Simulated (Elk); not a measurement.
## NaI in Elk: the effect of functional

NaI:

```xyz
2
Lattice="0.0000 3.2364 3.2364 3.2364 0.0000 3.2364 3.2364 3.2364 0.0000" Properties=species:S:1:pos:R:3 pbc="T T T"
I     3.2364    3.2364    3.2364
Na    0.0000    0.0000    0.0000
```

Alike in all runs:

* Program: Elk 11.2.3 (patched build)
* Task: band structure
* Potentials or basis: APW+lo
* rgkmax: 8
* k mesh: 7 × 7 × 7
* Occupations: fermi-dirac, width 0.05 eV
* Spin: no spin polarisation

One run gave: gap on the mesh 5.51 eV. Which functional did it use?
A. PBE
B. TB-mBJ
C. PBEsol

B.

```csv
functional,gap on the mesh (eV)
PBE,3.65
PBEsol,3.51
TB-mBJ,5.51
```

Caveats: spin-orbit coupling is left out, which moves the levels of the heavy elements; some core charge leaks from the spheres; this is a model potential without an energy functional, so only levels have meaning (some runs).

Wall-clock times with 2 atoms in the input: PBE band structure, 14 s; PBEsol band structure, 14 s; TB-mBJ band structure, 74 s. They ran on 2 threads of Arm Neoverse V1. Each time covers all that its run computed. The hosts were shared with other jobs.
